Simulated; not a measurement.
# NaBi: strain energy, fitted

NaBi, P4/mmm, a = 3.364 Å, c = 4.897 Å. The structure is a Materials Project entry; whether it is the stable form wasn't checked. The program: PBEsol, PAW, 420 eV, Γ-centred 12×12×10 mesh on 2 atoms, Gaussian smearing 0.10 eV; no spin polarisation. Series: uniaxial strain along c, with a, b and atoms relaxed; x is the strain in per cent. y is the free energy over the unstrained cell, V0 = 27.711 Å³/atom.

| x (%) | y (meV/atom) |
| --- | --- |
| -4.5 | 8.59 |
| -3.0 | 4.00 |
| -1.5 | ? |
| 0.0 | 0.00 |
| 1.5 | 0.92 |
| 3.0 | 3.78 |
| 4.5 | 8.28 |

Q: Fit y = c2 x² + c3 x³ to the other rows, turn c2 into a modulus, and predict the missing energy.

A: Least squares on the rows shown. y = 0.4191 x² − 0.001896 x³. In eV per unit strain² c2 is 4.191; this is Young's modulus along the axis (E = ½ Y V0 ε²): 2 × 4.191 × 160.2 / (27.711) = 48 GPa. The unstrained cell keeps some stress along the strain, worth a slope of -0.06 meV/atom per %, which the form leaves out. With a term in x⁴ added, the coefficient of x² becomes 0.4422, 6 % more, which shows how far this figure hangs on the form. At x = -1.5 the fit asked for gives 0.95 meV/atom. The run gave 1.05 meV/atom, so the fit is 0.10 meV/atom too low, within twice the rms miss on the fitted rows (0.09 meV/atom).

Spin–orbit coupling is left out, which can shift energies with elements as heavy as these.

Wall-clock times with 2 atoms in the input, where recorded: PBEsol single point, 4.5 s; PBEsol cell relaxation (6 runs), 10 to 15 s each. They ran on one thread (processor not recorded). Each time covers all that its run computed. The program was a development build.
